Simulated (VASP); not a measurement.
# SiO2 (Quartz) (P3_121) in VASP: further runs, part 2 of 2

VASP 6.6.1.

## Step 3: Relaxation of shape and atoms at fixed volume, LDA (a relaxed cell with its volume scaled by 0.98)

INCAR

```
SYSTEM = SiO2
ALGO = Normal ; EDIFF = 1E-7
EDIFFG = -0.01 ; ENCUT = 600
GGA = CA ; IBRION = 2
ISIF = 4 ; ISMEAR = 0
KPAR = 4 ; LASPH = .TRUE.
LCHARG = .FALSE. ; LREAL = .FALSE.
LWAVE = .FALSE. ; NELM = 80
NSW = 40 ; PREC = Accurate
SIGMA = 0.03
```

KPOINTS

```
k-points
0
G
  6 6 5
  0 0 0
```

POSCAR

```
SiO2                                    
1.0
    4.8304330553     -0.0000000000      0.0000000000
   -2.4152165277      4.1832777372      0.0000000000
    0.0000000000     -0.0000000000      5.3296209124
  Si              O             
     3     6
Direct
     0.5361353412048434    0.0000000000000000    0.3333333332999970
     1.0000000000000000    0.5361353412048434    0.6666666667000030
     0.4638646587951565    0.4638646587951565    0.0000000000000000
     0.1336898829254788    0.4110253287433281    0.8885982588750425
     0.5889746712566718    0.7226645541821508    0.2219315921750394
     0.2773354458178492    0.8663101170745212    0.5552649255750455
     0.4110253287433281    0.1336898829254788    0.1114017411249576
     0.7226645541821508    0.5889746712566718    0.7780684078249605
     0.8663101170745212    0.2773354458178492    0.4447350744249547
```

Potentials or basis: VASP PAW LDA potentials, release 64 (Si, O).

Launch:

```sh
cat potpaw_LDA.64/Si/POTCAR potpaw_LDA.64/O/POTCAR > POTCAR
mpirun -np 4 vasp_std > vasp.out
```

Wall time 4.3 min (4 MPI ranks of AMD EPYC 7R13 (Zen 3), shared host); peak memory 0.24 GiB.

It converged, with:

```
Free energy                  : -77.9225 eV
Energy gained by relaxing    : 2.7 meV/atom
Ionic steps                  : 15
Pressure after relaxing      : 0.7 GPa
Largest force after relaxing : 0.005 eV/Å
Band gap on the k mesh       : 5.89 eV, indirect (least direct gap 6.16 eV)
```

Forces on the atoms (eV/Å):
```
Si   0.003  0.000  0.000
Si  -0.001  0.002  0.000
Si  -0.001 -0.002  0.000
O    0.003 -0.001  0.003
O   -0.001  0.003  0.003
O   -0.003 -0.002  0.003
O   -0.003  0.002 -0.003
O    0.003  0.001 -0.003
O   -0.001 -0.003 -0.003
```

Step by step:
```csv
step,energy change (eV),largest force (eV/Å),pressure (GPa)
1,0.0000,0.2530,4.26
2,-0.0138,0.1262,2.87
3,-0.0180,0.1193,1.57
4,-0.0195,0.1974,1.27
5,-0.0196,0.1576,1.33
6,-0.0208,0.1332,1.24
7,-0.0232,0.0619,0.96
8,-0.0228,0.0922,0.39
9,-0.0239,0.0247,0.71
10,-0.0240,0.0210,0.71
11,-0.0241,0.0150,0.71
12,-0.0241,0.0157,0.71
13,-0.0242,0.0112,0.71
14,-0.0242,0.0238,0.71
15,-0.0242,0.0048,0.71
```

Final structure:
```
CELL_PARAMETERS angstrom
4.82519 0.00000 0.00000
-2.41259 4.17874 0.00000
0.00000 0.00000 5.34121
ATOMIC_POSITIONS crystal
Si 0.53931 0.00000 0.33333
Si 0.00000 0.53931 0.66667
Si 0.46069 0.46069 0.00000
O 0.12685 0.40929 0.89241
O 0.59071 0.71756 0.22574
O 0.28244 0.87315 0.55908
O 0.40929 0.12685 0.10759
O 0.71756 0.59071 0.77426
O 0.87315 0.28244 0.44092
```

Levels at points of the mesh, in eV from the valence-band top:
```tsv
k point	band 22	band 23	band 24	band 25	band 26	band 27
(0.00, 0.00, 0.00)	-0.96	-0.26	-0.26	5.89	9.06	9.06
(0.50, 0.00, 0.00)	-0.69	-0.29	-0.05	8.26	8.95	9.42
```

Caveat: an odd mesh through Γ misses points on the zone boundary, where band edges often lie.

## Step 4: Relaxation of shape and atoms at fixed volume, LDA

INCAR is that of step 3.

KPOINTS is that of step 3.

POSCAR, as its differences from that of step 3:

```diff
@@ -2,5 +2,5 @@
 1.0
-    4.8304330553     -0.0000000000      0.0000000000
-   -2.4152165277      4.1832777372      0.0000000000
-    0.0000000000     -0.0000000000      5.3296209124
+    4.8630721066     -0.0000000000      0.0000000000
+   -2.4315360533      4.2115439848      0.0000000000
+    0.0000000000     -0.0000000000      5.3656329569
   Si              O
```

Launch:

```sh
cat potpaw_LDA.64/Si/POTCAR potpaw_LDA.64/O/POTCAR > POTCAR
mpirun -np 4 vasp_std > vasp.out
```

Run time: 32 s. Hardware: 4 MPI ranks of AMD EPYC 7R13 (Zen 3), shared host; peak memory 0.22 GiB.

It converged, with:

* Free energy: -77.9333 eV
* Pressure after relaxing: 0.0 GPa
* Largest force after relaxing: 0.005 eV/Å
* Band gap on the k mesh: 5.83 eV, indirect (least direct gap 6.12 eV)

Forces on the atoms (eV/Å):
```
Si  -0.002  0.000  0.000
Si   0.001 -0.001  0.000
Si   0.001  0.001  0.000
O   -0.004  0.001 -0.001
O    0.002 -0.004 -0.001
O    0.003  0.003 -0.001
O    0.003 -0.003  0.001
O   -0.004 -0.001  0.001
O    0.002  0.004  0.001
```

Final structure:
```
CELL_PARAMETERS angstrom
4.86307 0.00000 0.00000
-2.43154 4.21154 0.00000
0.00000 0.00000 5.36563
ATOMIC_POSITIONS crystal
Si 0.53614 0.00000 0.33333
Si 0.00000 0.53614 0.66667
Si 0.46386 0.46386 0.00000
O 0.13369 0.41103 0.88860
O 0.58897 0.72266 0.22193
O 0.27734 0.86631 0.55527
O 0.41103 0.13369 0.11140
O 0.72266 0.58897 0.77807
O 0.86631 0.27734 0.44473
```

Levels at points of the mesh, in eV from the valence-band top:
```csv
k point,band 21,band 22,band 23,band 24,band 25,band 26,band 27,band 28
"(0.00, 0.00, 0.00)",-1.05,-0.86,-0.29,-0.29,5.83,9.03,9.03,9.71
"(0.50, 0.00, 0.00)",-1.02,-0.73,-0.28,-0.05,8.16,8.86,9.40,9.43
```

Caveat: the relaxation stopped at its first step, so nothing moved; an odd mesh through Γ misses points on the zone boundary, where band edges often lie. As with any semilocal functional, this LDA gap is likely too small.

## Step 5: Summary

```csv
cell,gap on the mesh (eV),pressure (GPa)
atoms relaxed at fixed volume from: a relaxed cell with its volume scaled by 0.96,5.97,1.7
atoms relaxed at fixed volume from: a relaxed cell with its volume scaled by 0.98,5.89,0.7
atoms relaxed at fixed volume,5.83,0.0
```

Alike in all rows: task relaxation of shape and atoms at fixed volume; level LDA; potentials or basis VASP PAW LDA potentials, release 64 (Si, O); no spin polarisation; k mesh 6 × 6 × 5; cutoff (eV) 600; smearing gaussian 0.03 eV.

Caveats: an odd mesh through Γ misses points on the zone boundary, where band edges often lie; the relaxation stopped at its first step, so nothing moved (some runs).

Absolute energies hang on the potentials; compare differences alone.
